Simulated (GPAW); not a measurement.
# MnIr (P4/mmm) in GPAW: a series of runs, part 2 of 2

GPAW 26.7.0. The steps go on from the part before.

## (3) Band structure, PBEsol, collinear spin, ferromagnetic start, spin-orbit coupling

run.py

```python
import numpy as np
from ase import Atoms
from ase.dft.bandgap import bandgap
from ase.io import write
from ase.units import GPa
from gpaw import GPAW, PW, setup_paths
from gpaw.spinorbit import soc_eigenstates

setup_paths.insert(0, '.')

atoms = Atoms(['Ir', 'Mn'],
              cell=[[2.7258966415, 0.0, 0.0],
                    [0.0, 2.7258966415, 0.0],
                    [0.0, 0.0, 3.643]],
              scaled_positions=[[0.0, 0.0, 0.0],
                                [0.5, 0.5, 0.5]],
              pbc=True)
atoms.set_initial_magnetic_moments([0.6, 4.0])

calc = GPAW(mode=PW(600),
            xc='PBEsol',
            kpts={'size': (10, 10, 7), 'gamma': True},
            occupations={'name': 'fermi-dirac', 'width': 0.05},
            nbands=28,
            convergence={'density': 1e-05, 'energy': 1e-05},
            maxiter=150,
            txt='gpaw.txt')
atoms.calc = calc
energy = atoms.get_potential_energy()
forces = atoms.get_forces()
stress = atoms.get_stress()
calc.write('gs.gpw')
write('result.traj', atoms)
print(f'Energy: {energy:.6f} eV')
print('Forces (eV/A):')
print(forces.round(4))
print('Stress (GPa):', (stress / GPa).round(3))
print('Moments:', calc.get_magnetic_moments().round(3))
print('Fermi level:', round(calc.get_fermi_level(), 4), 'eV')
print(f'Gap: {bandgap(calc)[0]:.4f} eV, direct: {bandgap(calc, direct=True)[0]:.4f} eV')

path = atoms.cell.bandpath('GXMGZRAZ,XR,MA', npoints=60, eps=1e-4)
bs_calc = calc.fixed_density(kpts=path, symmetry='off', nbands=39,
                             convergence={'bands': 'CBM+6.0', 'eigenstates': 1e-6}, txt='bands.txt')
bs = bs_calc.band_structure()
bs.write('bs.json')
print(f'Gap on the path: {bandgap(bs_calc)[0]:.4f} eV')

soc = soc_eigenstates(bs_calc, theta=90, phi=45)
np.savetxt('soc_bands.dat', soc.eigenvalues(), fmt='%.4f')
mesh = soc_eigenstates('gs.gpw', theta=90, phi=45)
np.savetxt('soc_mesh.dat', mesh.eigenvalues(), fmt='%.4f')
print('Fermi level with spin-orbit coupling:', round(mesh.fermi_level, 4), 'eV')
```

Potentials or basis: PAW data sets generated in the run's folder for this functional, pw.

Started as:

```console
> gpaw-setup -f PBEsol Ir Mn
> OMP_NUM_THREADS=1 python run.py
```

gpaw.txt:

```text
__  _  _
 | _ |_)|_||  |
 |__||  | ||/\| - 26.7.0

Input parameters:
  mode=PW(ecut=600.0),
  convergence={'density': 1e-05, 'energy': 1e-05},
  kpts=MonkhorstPack(size=(10, 10, 7), gamma=True),
  maxiter=150,
  nbands=28,
  occupations=Occupations(name='fermi-dirac', width=0.05),
  xc=XC(name='PBEsol')

Diagonalizing LCAO Hamiltonian
Converting LCAO to pw mode
   .------.
  /|      |
 * |      |
 | | Mn   |
 | .------.
 |/      /
 Ir-----*

Atoms  # Å, Bohr magnetons
|   | symbol |        x |        y |        z |    initial magnetic moments |
|---|--------|----------|----------|----------|-----------------------------|
| 0 |     Ir | 0.000000 | 0.000000 | 0.000000 | ( 0.0000,  0.0000,  0.6000) |
| 1 |     Mn | 1.362948 | 1.362948 | 1.821500 | ( 0.0000,  0.0000,  4.0000) |

Unit cell  # Å
| periodic |        x |        y |        z |  lengths |    angles |
|----------|----------|----------|----------|----------|-----------|
|      yes | 2.725897 | 0.000000 | 0.000000 | 2.725897 | 90.000000 |
|      yes | 0.000000 | 2.725897 | 0.000000 | 2.725897 | 90.000000 |
|      yes | 0.000000 | 0.000000 | 3.643000 | 3.643000 | 90.000000 |

Number of symmetries: 16
Symmetry operations  # r_c * U_cc + t_c -> r_c
|    | kind |            matrix            |
|----|------|------------------------------|
|  0 |  E   |  1, 0, 0,  0, 1, 0,  0, 0, 1 |
|  1 |  σ   |  1, 0, 0,  0, 1, 0,  0, 0,-1 |
|  2 |  σ   |  1, 0, 0,  0,-1, 0,  0, 0, 1 |
|  3 |  C2  |  1, 0, 0,  0,-1, 0,  0, 0,-1 |
|  4 |  σ   |  0, 1, 0,  1, 0, 0,  0, 0, 1 |
|  5 |  C2  |  0, 1, 0,  1, 0, 0,  0, 0,-1 |
|  6 |  C4  |  0, 1, 0, -1, 0, 0,  0, 0, 1 |
|  7 |  S4  |  0, 1, 0, -1, 0, 0,  0, 0,-1 |
|  8 |  C4  |  0,-1, 0,  1, 0, 0,  0, 0, 1 |
|  9 |  S4  |  0,-1, 0,  1, 0, 0,  0, 0,-1 |
| 10 |  σ   |  0,-1, 0, -1, 0, 0,  0, 0, 1 |
| 11 |  C2  |  0,-1, 0, -1, 0, 0,  0, 0,-1 |
| 12 |  σ   | -1, 0, 0,  0, 1, 0,  0, 0, 1 |
| 13 |  C2  | -1, 0, 0,  0, 1, 0,  0, 0,-1 |
| 14 |  C2  | -1, 0, 0,  0,-1, 0,  0, 0, 1 |
| 15 |  i   | -1, 0, 0,  0,-1, 0,  0, 0,-1 |

BZ-sampling:
  Number of BZ points: 700
  Number of IBZ points: 84

  Monkhorst-Pack size: [10, 10, 7]
  Monkhorst-Pack shift: [0.05, 0.05, 0.0]

K-points  # in reciprocal-cell coordinates
|     |                                coordinates |     weight |
|-----|--------------------------------------------|------------|
|   0 | (  0.00000000,   0.00000000,   0.00000000) | 0.00142857 |
|   1 | (  0.00000000,   0.00000000,   0.14285714) | 0.00285714 |
|   2 | (  0.00000000,   0.00000000,   0.28571429) | 0.00285714 |
|   3 | (  0.00000000,   0.00000000,   0.42857143) | 0.00285714 |
|   4 | (  0.10000000,   0.00000000,   0.00000000) | 0.00571429 |
|   5 | (  0.10000000,   0.00000000,   0.14285714) | 0.01142857 |
|   6 | (  0.10000000,   0.00000000,   0.28571429) | 0.01142857 |
|   7 | (  0.10000000,   0.00000000,   0.42857143) | 0.01142857 |
|   8 | (  0.10000000,   0.10000000,   0.00000000) | 0.00571429 |
|   9 | (  0.10000000,   0.10000000,   0.14285714) | 0.01142857 |
| ... |                                            |            |
|  83 | (  0.50000000,   0.50000000,   0.42857143) | 0.00285714 |

Plane wave coefficients: 922
Cutoff: 600.0 eV

Spin-components: 2 (collinear spins)
Bands:           28
Projectors:      12
Spin-degeneracy: 1
Datatype:        complex128

Parallelization:
  kpt:    1
  domain: 1
  band:   1

Density:
  Valence electrons: 30.0
  Components: 2
  Grid points: [16 16 21]
  Charge: 0.0  # |e|

Potential:
  Grid points: [16 16 21]

species:
  Ir:
    name:    Iridium
    Z:       77.0
    valence: 15
    core:    62
    charge:  0.0  # [|e|]
    compensation charges:
      type: gauss
      rc: 0.40  # [Å]
      lmax: 2
    cutoffs:
      filter: 2.40  # [Å]
      core: 2.36  # [Å]
    projectors
    | kind |    occ | energy [eV] | rcut [Å] |
    |------|--------|-------------|----------|
    |   6s |  2.000 |      -6.350 |    1.296 |
    |   5p |  6.000 |     -54.763 |    1.328 |
    |   6p |  0.000 |      -1.184 |    1.328 |
    |   5d |  7.000 |      -7.197 |    1.286 |
    |    s |        |      20.861 |    1.296 |
    |    d |        |      20.014 |    1.286 |

    Using partial waves for Ir as LCAO basis

  Mn:
    name:    Manganese
    Z:       25.0
    valence: 15
    core:    10
    charge:  0.0  # [|e|]
    compensation charges:
      type: gauss
      rc: 0.38  # [Å]
      lmax: 2
    cutoffs:
      filter: 2.14  # [Å]
      core: 0.86  # [Å]
    projectors
    | kind |    occ | energy [eV] | rcut [Å] |
    |------|--------|-------------|----------|
    |   3s |  2.000 |     -85.624 |    1.275 |
    |   4s |  2.000 |      -5.124 |    1.275 |
    |   3p |  6.000 |     -54.486 |    1.281 |
    |   4p |  0.000 |      -1.348 |    1.281 |
    |   3d |  5.000 |      -6.794 |    1.138 |
    |    d |        |      20.417 |    1.138 |

    Using partial waves for Mn as LCAO basis

Reference energy: -515831.194500  # eV

eigensolver:
[... 26 lines left out ...]
convergence criteria:
- Maximum integral of absolute [dens]ity change: 1e-05 electrons / valence electron
- Maximum [total energy] change in last 3 cyles: 1e-05 eV / valence electron
- Maximum integral of absolute [eigenst]ate change: 4e-08 eV^2 / valence electron
maximum number of iterations: 150

SCF iterations
|iter     | |      energy | eigst |  dens |  magmom |
|---------|-|-------------|-------|-------|---------|
|iter:   1| |  -20.717607 | +0.15 |       |  +4.6049|
|iter:   2| |  -20.655644 | -2.62 | -1.05 |  +4.5260|
|iter:   3| |  -20.744334 | -2.61 | -1.11 |  +4.0271|
|iter:   4| |  -20.746478 | -3.00 | -1.21 |  +3.5695|
|iter:   5| |  -20.797417 | -3.38 | -1.58 |  +3.1981|
|iter:   6| |  -20.823093 | -3.31 | -1.72 |  +2.6835|
|iter:   7| |  -20.831421 | -4.15 | -2.14 |  +2.3725|
|iter:   8| |  -20.842625 | -3.85 | -2.19 |  +2.1693|
|iter:   9| |  -20.856196 | -4.06 | -2.32 |  +1.8878|
|iter:  10| |  -20.878639 | -3.59 | -2.28 |  +1.3741|
|iter:  11| |  -20.869343 | -3.85 | -2.12 |  +1.8173|
|iter:  12| |  -20.880161 | -3.82 | -2.34 |  +1.4606|
|iter:  13| |  -20.879322 | -4.61 | -2.79 |  +1.6223|
|iter:  14| |  -20.880301 | -5.46 | -2.76 |  +1.5685|
|iter:  15| |  -20.880495 | -5.80 | -3.10 |  +1.5333|
|iter:  16| |  -20.880497c| -7.01 | -3.85 |  +1.5250|
|iter:  17| |  -20.880498c| -7.77c| -4.67 |  +1.5261|
|iter:  18| |  -20.880498c| -8.36c| -4.91 |  +1.5260|
|iter:  19| |  -20.880498c| -8.22c| -5.12c|  +1.5257|

Converged in 19 steps
Energy contributions relative to reference atoms: (reference = -515831.194500)

Energy contributions:
  Kinetic:          -8.804767
  Coulomb:           6.418560
  Zero:              0.000880
  External:          0.000000
  Xc:              -18.486808
  Entropy:          -0.016725
  Spinorbit:         0.000000
  ----------------------------
  Free energy:     -20.888860
  Extrapolated:    -20.880498

dipole moment: (-9.944925, -9.944925, -13.290805)  # |e|*Ang

Total magnetic moment: (0.000000, 0.000000, 1.525668)

Local magnetic moments
|        x |        y |         z |
|----------|----------|-----------|
| 0.000000 | 0.000000 | -0.150411 |  # Ir   0
| 0.000000 | 0.000000 |  1.630019 |  # Mn   1

Fermi level: 11.517
Eigenvalues  # (at kpt = [0.000, 0.000, 0.000])
| band index |      eig [eV] | occ [0-1] |      eig [eV] | occ [0-1] |
|------------|---------------|-----------|---------------|-----------|
|          0 |       -68.380 |     1.000 |       -66.565 |     1.000 |
|        ... |               |           |               |           |
|          7 |         2.064 |     1.000 |         2.180 |     1.000 |
|          8 |         5.451 |     1.000 |         5.775 |     1.000 |
|          9 |         5.721 |     1.000 |         5.798 |     1.000 |
|         10 |         8.956 |     1.000 |         9.378 |     1.000 |
|         11 |         8.956 |     1.000 |         9.378 |     1.000 |
|         12 |         9.703 |     1.000 |        10.701 |     1.000 |
|         13 |        10.536 |     1.000 |        11.293 |     0.989 |
|         14 |        11.000 |     1.000 |        12.516 |     0.000 |
|         15 |        12.369 |     0.000 |        13.457 |     0.000 |
|         16 |        12.758 |     0.000 |        13.631 |     0.000 |
|         17 |        12.758 |     0.000 |        13.631 |     0.000 |
|         18 |        14.550 |     0.000 |        14.727 |     0.000 |
|         19 |        23.387 |     0.000 |        23.622 |     0.000 |
|         20 |        23.414 |     0.000 |        23.622 |     0.000 |
|         21 |        23.414 |     0.000 |        23.898 |     0.000 |
|        ... |               |           |               |           |
|         27 |        34.776 |     0.000 |        34.972 |     0.000 |

No gap
No difference between direct/indirect transitions

Forces  # eV/Ang
|       x |       y |       z |
|---------|---------|---------|
| 0.00000 | 0.00000 | 0.00000 |  # Ir   0
| 0.00000 | 0.00000 | 0.00000 |  # Mn   1

Stress tensor  # eV/Ang^3
|        x |        y |        z |
|----------|----------|----------|
| 0.143541 | 0.000000 | 0.000000 |
| 0.000000 | 0.143541 | 0.000000 |
| 0.000000 | 0.000000 | 0.088946 |

# Writing to gs.gpw (mode='')
```

Run time: 73 s. Hardware: 1 thread of AMD EPYC 9R45 (Zen 5), shared host; peak memory 0.43 GiB.

Results:

```yaml
Free_energy: -20.8889 eV
Pressure: -20.1 GPa
Band_gap_along_the_path: none (metal or under the smearing width)
Net_moment: 1.53 μB per cell
Site_moments: Ir -0.15; Mn +1.63 μB
```

Levels at the corners of the path, in eV from the Fermi level:
```csv
point,band 28,band 29,band 30,band 31,band 32,band 33
Γ,-0.51,-0.20,0.78,0.89,1.29,1.31
X,-1.31,-1.07,-0.79,-0.66,-0.52,0.37
M,1.35,1.35,1.60,1.82,1.87,1.91
Γ,-0.51,-0.20,0.78,0.89,1.29,1.31
Z,-1.11,-1.10,-1.04,-1.02,-0.53,0.24
R,-0.42,0.22,0.34,0.45,0.70,0.91
A,-0.73,-0.70,0.45,0.92,1.84,1.84
Z,-1.11,-1.10,-1.04,-1.02,-0.53,0.24
X,-1.31,-1.07,-0.79,-0.66,-0.52,0.37
R,-0.42,0.22,0.34,0.45,0.70,0.91
M,1.35,1.35,1.60,1.82,1.87,1.91
A,-0.73,-0.70,0.45,0.92,1.84,1.84
```

Caveat: spin-orbit coupling was added after a scalar SCF, so levels and gaps hold it while energy, forces, pressure and moments don't; this program's spin-orbit splittings come out too wide for heavy elements.
